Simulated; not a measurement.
# BaPbO₃ squeezed and stretched

A database entry relaxed whole under r2SCAN (Imma):

```
Ba Pb O
1.0
    -3.02378    4.26811    3.06013
     3.02378   -4.26811    3.06013
     3.02378    4.26811   -3.06013
Ba Pb O
2 2 6
Direct
  0.24532 0.99532 0.25000
  0.75468 0.00468 0.75000
  0.50000 0.50000 0.00000
  0.00000 0.50000 0.50000
  0.21393 0.50000 0.21393
  0.78607 0.00000 0.28607
  0.78607 0.50000 0.78607
  0.21393 0.00000 0.71393
  0.68513 0.43513 0.25000
  0.31487 0.56487 0.75000
```

The cell was scaled uniformly, its shape held, and the atoms relaxed at each volume with plane-wave PAW DFT (r2SCAN, 500 eV, 6×6×6 Γ-centred mesh, fermi-dirac occupations of width 0.100 eV; no spin, no spin-orbit coupling). One row is withheld.

```csv
volume (Å³/atom),energy over the lowest (meV/atom),pressure (GPa)
14.850,23.4,8.51
15.165,9.9,5.33
15.481,2.3,2.50
15.797,0.0,0.00
16.113,2.4,-2.21
16.429,?,?
16.745,19.0,-5.90
```

Q: Fit the pressures of the other rows to the third-order Birch-Murnaghan form.

A: With f = [(V₀/V)^(2/3) − 1]/2 and P = 3B₀f(1 + 2f)^(5/2)[1 + 3(B₀′ − 4)f/2], least squares gives V₀ = 15.80 Å³ an atom, B₀ = 118 GPa and B₀′ = 5.1; the rows miss the fit by less than 0.01 GPa. The slope of the energies differs from these pressures by 0.10 GPa.

Q: What does the withheld row hold?

A: The fit gives -4.17 GPa at 16.429 Å³; the run gave -4.17 GPa and 8.8 meV an atom.

Caveats: the shape of the cell was held, so B₀ is an upper bound where the axes differ in stiffness; 0 K, fixed nuclei; the symmetry was kept, and this need not be the phase that is stable at 0 K; one mesh for all volumes; pressure is positive in compression.

Cost: 8 timed runs behind this (inputs of 10 atoms) took 28 to 39 s of wall time each (median 38 s), on 4 threads of Intel Xeon Platinum 8488C (Sapphire Rapids) or Intel Xeon at 2.6 GHz (Ice Lake). Launch command: `dft run input.yaml --threads 4 --pin off --max-ram 10240MiB --backend cpu --events-out ev --progress --plain --runs-dir out`. The hosts were shared with other jobs. The program was a development build.
